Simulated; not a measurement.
**TiW: the effect of functional**

The system is TiW.

```
CELL_PARAMETERS angstrom
1.59373 -2.25463 0.00000
1.59373 2.25463 0.00000
0.00000 0.00000 4.46812
ATOMIC_POSITIONS crystal
W 0.50000 0.50000 0.50000
Ti 0.00000 0.00000 0.00000
```

The cell comes from a database or a generator and needn't be the stable form of this composition.

Alike in all runs:

| Property | Result |
| --- | --- |
| Program | unnamed code |
| Task | band structure |
| Potentials or basis | all-electron LAPW, scalar-relativistic |
| Cutoff | 281 eV (chosen from the basis error) |
| Basis error allowed | 0.001 eV/atom |
| k mesh | 10 × 10 × 6 |
| Occupations | fermi-dirac, width 0.05 eV |
| Spin | no spin polarisation |

```tsv
functional	pressure (GPa)
PBEsol	?
LDA	-10.5
r2SCAN	-0.8
```

Q: What does the run with functional PBEsol give?

A: Pressure -5.2 GPa.

Time and hardware: 3 timed runs behind this (inputs of 2 atoms) needed 41 to 49 s of wall time each, on one thread of Arm Neoverse V2. The hosts were shared, so the times are rough. The program was a development build.
